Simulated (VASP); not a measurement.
Here is a VASP 6.6.1 calculation.

The input INCAR:

```
SYSTEM = BiClO
PREC     = Accurate       ! precision mode
ENCUT    = 520            ! plane-wave cutoff, eV
EDIFF    = 1E-6           ! SCF threshold, eV
ISMEAR   = -1             ! smearing method
SIGMA    = 0.05           ! smearing width, eV
LREAL    = .False.        ! projectors in reciprocal space
LASPH    = .True.         ! aspherical terms in the spheres
NELM     = 60             ! most SCF steps
ALGO     = Fast           ! electronic algorithm
ISIF     = 2              ! what is computed and relaxed
LWAVE    = .False.        ! write WAVECAR
LCHARG   = .False.        ! write CHGCAR
GGA      = PE             ! functional
```

File KPOINTS:

```
regular mesh
0
Gamma
  7 7 4
  0 0 0
```

Contents of POSCAR:

```
BiClO
1.0
    3.8855100000      0.0000000000      0.0000000000
    0.0000000000      3.8855100000      0.0000000000
    0.0000000000      0.0000000000      7.3489000000
Bi Cl O
2 2 2
Direct
    0.0000000000      0.5000000000      0.6709600000
    0.5000000000      0.0000000000      0.3290400000
    0.5000000000      0.0000000000      0.8528000000
    0.0000000000      0.5000000000      0.1472000000
    0.5000000000      0.5000000000      0.5000000000
    0.0000000000      0.0000000000      0.5000000000
```

The input KPOINTS_OPT:

```
path GXMGZRAZ,XR,MA
15
line-mode
reciprocal
 0.0000000000  0.0000000000  0.0000000000  G
 0.0000000000  0.5000000000  0.0000000000  X

 0.0000000000  0.5000000000  0.0000000000  X
 0.5000000000  0.5000000000  0.0000000000  M

 0.5000000000  0.5000000000  0.0000000000  M
 0.0000000000  0.0000000000  0.0000000000  G

 0.0000000000  0.0000000000  0.0000000000  G
 0.0000000000  0.0000000000  0.5000000000  Z

 0.0000000000  0.0000000000  0.5000000000  Z
 0.0000000000  0.5000000000  0.5000000000  R

 0.0000000000  0.5000000000  0.5000000000  R
 0.5000000000  0.5000000000  0.5000000000  A

 0.5000000000  0.5000000000  0.5000000000  A
 0.0000000000  0.0000000000  0.5000000000  Z

 0.0000000000  0.5000000000  0.0000000000  X
 0.0000000000  0.5000000000  0.5000000000  R

 0.5000000000  0.5000000000  0.0000000000  M
 0.5000000000  0.5000000000  0.5000000000  A
```

Potentials or basis: VASP PAW PBE potentials, release 64 (Bi_d, Cl, O).

Run with:

```sh
$ cat potpaw_PBE.64/Bi_d/POTCAR potpaw_PBE.64/Cl/POTCAR potpaw_PBE.64/O/POTCAR > POTCAR
$ mpirun -np 1 vasp_std > vasp.out
```

Q: What does it give for the largest force?

A: 0.387 eV/Å.

Q: What does it give for the band gap along the path?

A: 2.63 eV, indirect (least direct gap 3.01 eV).

Q: What does it give for the pressure?

A: 4.2 GPa.

Forces in eV/Å, atoms in the order of the input:
```
Bi   0.000  0.000  0.387
Bi   0.000  0.000 -0.387
Cl   0.000  0.000  0.025
Cl   0.000  0.000 -0.025
O    0.000  0.000  0.000
O    0.000  0.000  0.000
```

Caveat: spin-orbit coupling is left out, which as a rule narrows the gap of such compounds by several tenths of an eV. A hybrid or GW would open this gap; PBE tends to underestimate it.

Cost: the PBE band structure behind this (6 atoms in its input) took 6.5 min on one MPI rank of AMD EPYC 7R43 (Zen 3). The host was shared, so the time is rough.
